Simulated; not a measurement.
AlRu: the effect of functional

AlRu:

```
Ru Al
1.0
     3.05027    0.00000    0.00000
     0.00000    3.05027    0.00000
     0.00000    0.00000    3.05027
Ru Al
1 1
Cartesian
  1.5251 1.5251 1.5251
  0.0000 0.0000 0.0000
```

The cell isn't the ideal one: volume scaled by 1.06.

Alike in all runs:

```yaml
Program: an electronic-structure code
Task: single point
Potentials_or_basis: all-electron LAPW, scalar-relativistic
Cutoff: 230 eV (chosen from the basis error)
Basis_error_allowed: 0.001 eV/atom
k_mesh: 9 × 9 × 9
Occupations: fermi-dirac, width 0.05 eV
Spin: no spin polarisation
```

| functional | pressure (GPa) |
| --- | --- |
| LDA | -18.1 |
| PBEsol | -13.8 |
| r2SCAN | ? |

What does the run with functional r2SCAN give?

Pressure -12.8 GPa.

Run times: 3 timed runs behind this (inputs of 2 atoms) took 13 to 19 s of wall time each, on one thread of Intel Xeon at 2.5 GHz (Skylake/Cascade Lake). The hosts were shared, and the program was a development build.
